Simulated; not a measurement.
**Debugging a calculation of Al2Cu**

The input below was meant for crystalline Al2Cu, with r2SCAN, plane waves and PAW.

```yaml
crystal:
  lattice:
    - [4.105182, 0.0, 0.0]
    - [0.0, 4.105182, 0.0]
    - [0.0, 0.0, 2.891313]
  atoms:
    - { symbol: Al, position: [0.5166496157, 0.0136165787, 0.5050751731] }
    - { symbol: Al, position: [0.0062199064, 0.5144214409, 0.4969152411] }
    - { symbol: Cu, position: [-0.0109561314, -0.0260262672, 0.0572405625] }
basis:
  ecutwfc: 500
kpoints:
  mp_grid: { grid: [6, 6, 8] }
hamiltonian:
  xc: r2scan
scf:
  occupations: { method: gaussian, width: 0.1 }
output:
  forces: true
  stress: true
  eigenvalues: true
relax:
  adjacent_minimum: "off"
  f_tol: 0.005
  max_steps: 2
  cell: { stress_tol: 0.05 }
```

Command:

```bash
dft run input.yaml --threads 1 --pin off --max-ram 2560MiB --backend cpu --events-out ev --progress --plain --runs-dir out
```

Output, shortened (HF is the Harris–Foulkes energy, dr2 the density residual in eV):

```text
PAW frozen core: Al, regenerated for the run's functional (the file was generated under x = pbe(κ = 0.804, μ = 0.2195), c = pbe(β = 0.0667))
PAW frozen core: Cu, regenerated for the run's functional (the file was generated under x = pbe(κ = 0.804, μ = 0.2195), c = pbe(β = 0.0667))
Initial density: superposition of atomic densities, corrected by the library's trained network
SCF iter   1: HF=-7711.934399 eV  Δρ=1.93e-2  dr2=1.28e-1  dr2_τ=1.06e-2
SCF iter   2: HF=-7711.957280 eV  Δρ=1.47e-2  dr2=5.51e-2  dr2_τ=6.75e-4
SCF iter   3: HF=-7711.940011 eV  Δρ=4.03e-3  dr2=8.88e-3  dr2_τ=2.71e-5
SCF iter   4: HF=-7711.938125 eV  Δρ=1.12e-3  dr2=4.68e-4  dr2_τ=5.73e-6
   ...
SCF 1 converged in 8 iterations: F = -7711.938146 eV  dr2 = 5.17e-8
relax step   1: F+E_penalty+E_count = -7711.93814563 eV  Δ(F+E_penalty+E_count) = +0.000e0 eV  max|allowed force component| = 1.262e0 eV/Å  Δτ_max = 0.0000 Å  P = +0.315 GPa  Ω = 48.726 Å³  (8 SCF iters, dr2 threshold 1.00e-7 eV, accepted)
Crystal: 3 atoms, lattice volume = 47.410 Å³
Basis set: ecut = 500 eV, 1211 PW (Γ), exchange–correlation on 120×120×96 points (64 copies of the dense FFT grid, shifted against one another)
Initial density: handed on by an earlier stage of this run
SCF iter   9: HF=-7712.094342 eV  Δρ=4.27e-6  dr2=9.08e-9  dr2_τ=8.00e-11
SCF iter  10: HF=-7712.094342 eV  Δρ=9.04e-7  dr2=3.33e-10  dr2_τ=1.83e-12
SCF iter  11: F=-7712.094342 eV  HF=-7712.094342 eV  Δρ=1.68e-7  dr2=1.44e-11  dr2_τ=1.08e-13
SCF 2 converged in 11 iterations: F = -7712.094342 eV  dr2 = 1.44e-11
relax step   2: F+E_penalty+E_count = -7712.09434191 eV  Δ(F+E_penalty+E_count) = -1.562e-1 eV  max|allowed force component| = 7.240e-1 eV/Å  Δτ_max = 0.0534 Å  P = +1.417 GPa  Ω = 47.410 Å³  energy of the carried Pulay correction = +2.048e-4 eV  (11 SCF iters, accepted)
Step failed. What follows is not a result of the run: it is the report of the last solve that finished, which converged after 11 SCF iterations.
Free energy (F): -7712.094342 eV
E sigma→0 (E₀):  -7712.092349 eV
Entropy (-TS):   -0.003987 eV (-1.329 meV/atom)
Fermi energy:    9.818467 eV
--- Forces (eV/Å), atoms counted from 1 ---
  atom   1  Al    -0.41133675    -0.08077467     0.31280209
  atom   2  Al    -0.01828265    -0.63896783     0.41121274
  atom   3  Cu     0.42961720     0.71974190    -0.72401477
--- Stress (GPa, compression-positive) ---
        1.567848      -0.445593      -0.921697
       -0.445593       2.914308      -1.573483
       -0.921697      -1.573484      -0.305821
  P = ⅓ Tr σ = 1.3921 GPa (13.921 kbar)
```

Problem. What is the cause?
A. A relaxation cut at too few steps
B. Fixed occupations on a metal
C. Too few SCF iterations allowed
D. A cutoff far under the potentials' need
E. A functional's name that the program doesn't know

Solution. A. Forces or stress still stood over their tolerances at the last step allowed. The cure is more steps.

Fix:

```diff
 relax:
-  max_steps: 2
+  max_steps: 100
```

The mended run converges, with a pressure of 0.00 GPa, no gap.

The mended run took 100 s on 1 thread of Intel(R) Xeon(R) Platinum 8375C CPU @ 2.90GHz (Ice Lake), on a shared host, peak memory 0.64 GiB.